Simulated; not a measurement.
The system is Li2Se.

```xyz
3
Lattice="0.0000 3.0025 3.0025 3.0025 0.0000 3.0025 3.0025 3.0025 0.0000" Properties=species:S:1:pos:R:3 pbc="T T T"
Se    0.0000    0.0000    0.0000
Li    4.5038    4.5038    4.5038
Li    1.5012    1.5012    1.5012
```

Program: an electronic-structure code. Alike in all runs: task band structure; potentials or basis all-electron LAPW, scalar-relativistic; no spin polarisation; cell as given; k mesh 8 × 8 × 8; smearing fermi-dirac 0.05 eV; basis error allowed 0.002 eV/atom.

Q: Order these runs on this cell by their band gap on the k mesh, lowest first.
A. level PBE; cutoff (eV) 150
B. level LDA; cutoff (eV) 151
C. level r2SCAN; cutoff (eV) 150

A: B (2.81 eV), A (2.98 eV), C (3.49 eV).

Timing: 3 timed runs behind this (inputs of 3 atoms) needed 3.2 to 3.8 s of wall time each, on 2 threads of Intel Xeon Platinum 8375C (Ice Lake). The hosts were shared, so the times are rough. The program was a development build.
